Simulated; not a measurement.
Relaxed bulk AlFe:

```
Al Fe
1.0
     2.84501    0.00000    0.00000
     0.00000    2.84501    0.00000
     0.00000    0.00000    2.84501
Al Fe
1 1
Cartesian
  0.0000 0.0000 0.0000
  1.4225 1.4225 1.4225
```

Miller indices refer to the conventional cell of Pm-3m (No. 221), a = 2.845 Å, b = 2.845 Å, c = 2.845 Å, α = 90.00°, β = 90.00°, γ = 90.00°.

The (100) slab of 9 planes, 11.4 Å thick with 15 Å of vacuum as cut; outer planes Fe (top) and Fe (bottom).

Method: DFT PBEsol, scalar-relativistic, plane waves, PAW. Cutoff 420 eV; k points 12×12×1 on the computed 9-atom cell (Γ-centred); Gaussian smearing, width 0.10 eV; collinear spin from starting moments 0.75 0 0.75 0 0.75 0 0.75 0 0.75 μB. The cell repeats along c with a dipole correction in the vacuum.

The slab isn't stoichiometric (Al4Fe5), so its surface energy depends on the chemical potentials; it is given with the excess atoms taken from the element's standard state, a limit at which the compound may itself be unstable, so the figure can be too low.

Results for the relaxed slab:

For the relaxed slab, the surface energy with the excess atoms taken from the elements is 3.46 J/m². The work function is 4.54 eV and the sequence of site moments over 0.05 μB in size, bottom to top is Fe 2.65, Fe 0.53, Fe 0.79, Fe 0.53, Fe 2.65 μB.

Relaxation lowers the energy by 0.077 J/m² a face; the largest move is 0.128 Å.

```csv
plane (bottom to top),atoms,"spacing to next, bulk (Å)",relaxed (Å),change (%)
1,Fe,1.423,1.554,+9.2
2,Al,1.423,1.416,-0.5
3,Fe,1.423,1.413,-0.7
4,Al,1.423,1.436,+1.0
5,Fe,1.423,1.436,+1.0
6,Al,1.423,1.413,-0.7
7,Fe,1.423,1.416,-0.5
8,Al,1.423,1.554,+9.2
9,Fe,,,
```

Only parallel moments were tried here.

Time and hardware: 6 of the runs behind this took 0.42 s to 6.2 min of wall time each (median 15 s), on 1 to 4 threads of Arm Neoverse V1 or Intel Xeon Platinum 8488C (Sapphire Rapids), where recorded. For example: PBEsol cell relaxation (2 atoms), 24 s on one thread; PBEsol single point (2 runs, 2 to 9 atoms), 4.9 s to 2.5 min each on one thread; PBEsol relaxation (9 atoms), 6.2 min on one thread. The times give a sense of scale, and aren't a controlled comparison. Some hosts were shared, so the times are rough. The program was a development build.
